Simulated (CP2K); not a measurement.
ZrO2:

```
CELL_PARAMETERS angstrom
6.05305 0.00000 0.00000
3.38962 5.01497 0.00000
-4.72134 -2.50748 2.83918
ATOMIC_POSITIONS crystal
Zr 0.75000 0.25000 0.50000
Zr 0.00000 0.00000 0.00000
O 0.54839 0.04839 0.50000
O 0.95161 0.45161 0.50000
O 0.20161 0.20161 0.00000
O 0.79839 0.79839 0.00000
```

Measurements of this composition are mostly on another form, of space group No. 14.

Program: CP2K 2026.2. Alike in all runs: task band structure; no spin polarisation; cell as given; k mesh 9 × 9 × 9.

Q: Order these runs on this cell by their pressure, lowest first.
A. level r2SCAN; potentials or basis POTENTIAL_UZH Zr GTH-SCAN-q12, O GTH-SCAN-q6; TZVP-MOLOPT-SCAN-GTH basis; smearing fermi-dirac 0.1 eV; EPS_DEFAULT 1.0E-10; NGRIDS 4; points a segment of the path (NPOINTS) 6; bands added on the path 4; CUTOFF of the grids 850 Ry
B. level PBEsol; potentials or basis POTENTIAL_UZH Zr GTH-PBE-q12, O GTH-PBE-q6; TZVP-MOLOPT-PBE-GTH basis; smearing fermi-dirac 0.05 eV; EPS_DEFAULT 1.0E-9; NGRIDS 4; points a segment of the path (NPOINTS) 6; bands added on the path 2; CUTOFF of the grids 600 Ry
C. level LDA; potentials or basis GTH_POTENTIALS Zr GTH-PADE-q12, O GTH-PADE-q6; TZVP-MOLOPT-PBE-GTH basis; smearing fermi-dirac 0.01 eV; EPS_DEFAULT 1.0E-10; NGRIDS 5; points a segment of the path (NPOINTS) 10; bands added on the path 2; CUTOFF of the grids 600 Ry

A: C (-6.7 GPa), B (-0.1 GPa), A (1.4 GPa).

Caveats: the basis of atomic orbitals isn't converged, which shifts pressures, moduli and gaps; the potentials were made for another functional, which shifts forces and pressure (some runs).

Wall times with 6 atoms in the input: PBEsol band structure, 73 s; LDA band structure, 77 s; r2SCAN band structure, 3.6 min. They ran on 4 MPI ranks of Arm Neoverse V2. Launch command: `OMP_NUM_THREADS=1 mpirun -n 4 cp2k.psmp -i zro2_bands.inp -o zro2_bands.out`. The times give a sense of scale, and aren't a controlled comparison. The hosts were shared with other jobs.
